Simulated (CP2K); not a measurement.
Runs of CP2K 2026.2 on SrC2. Symmetry: I4/mmm, No. 139, tetragonal system. The conventional cell has a = 4.114 Å, b = 4.114 Å, c = 6.766 Å, α = 90.00°, β = 90.00°, γ = 90.00°. Sr (site symmetry 4/mmm) is surrounded by 10 C at 2.79 to 2.97 Å. C (site symmetry 4mm) is surrounded by 1 C at 1.19 Å. 

```tsv
task	level	potentials or basis	cell	k mesh	smearing	EPS_DEFAULT	k points reduced by the point group	NGRIDS	points a segment of the path (NPOINTS)	bands added on the path	gap on the mesh (eV)	pressure (GPa)	largest force (eV/Å)
band structure	TASK	POTENTIAL_UZH Sr GTH-SCAN-q10, C GTH-SCAN-q4; TZVP-MOLOPT-SCAN-GTH basis	as given	9 × 9 × 9	fermi-dirac 0.01 eV	1.0E-9	yes	4	6	6	(b)	13.2	5.20
relaxation of cell and atoms	LDA	GTH_POTENTIALS Sr GTH-PADE-q10, C GTH-PADE-q4; TZVP-MOLOPT-PBE-GTH basis	relaxed	7 × 7 × 7	fermi-dirac 0.01 eV	1.0E-9	-	5	-	-	1.41	0.0	0.03
band structure	r2SCAN	POTENTIAL_UZH Sr GTH-SCAN-q10, C GTH-SCAN-q4; TZVP-MOLOPT-SCAN-GTH basis	as given	9 × 9 × 9	fermi-dirac 0.0259 eV	1.0E-10	yes	5	10	4	2.35	6.2	5.88
band structure	r2SCAN	POTENTIAL_UZH Sr GTH-SCAN-q10, C GTH-SCAN-q4; TZVP-MOLOPT-SCAN-GTH basis	as given	9 × 9 × 9	fermi-dirac 0.01 eV	1.0E-9	yes	4	6	2	2.35	6.2	5.88
band structure	SCAN	POTENTIAL_UZH Sr GTH-SCAN-q10, C GTH-SCAN-q4; TZVP-MOLOPT-SCAN-GTH basis	as given	9 × 9 × 9	fermi-dirac 0.05 eV	1.0E-9	yes	5	8	6	2.37	5.8	(a)
```

Alike in all rows: no spin polarisation.

Fill in the values left out.

(a) 5.79; (b) 2.92.

Caveats: the basis of atomic orbitals isn't converged, which shifts pressures, moduli and gaps; forces of over 1 eV/Å show positions far from the minimum, so gaps and moduli don't describe the material at rest (some runs); the potentials were made for another functional, which shifts forces and pressure (some runs); more than 0.5 GPa of stress was left at the end, so the final cell isn't listed (some runs); an odd mesh through Γ misses points on the zone boundary, where band edges often lie (some runs).

A k mesh can miss the band edges, and the runs leave out spin-orbit coupling on Sr.

Not every run made on this cell is shown here.

Wall times with 3 atoms in the input: SCAN band structure, 1.9 min; r2SCAN band structure (2 runs), 1.7 to 2.1 min each; TASK band structure, 2.6 min; LDA cell relaxation, 3.3 min. They ran on one thread of Arm Neoverse V2. Launch command of the longest: `OMP_NUM_THREADS=1 cp2k.psmp -i src2_vcrelax.inp -o src2_vcrelax.out`. This isn't a like-for-like benchmark. The hosts were shared with other jobs, which can slow a run.
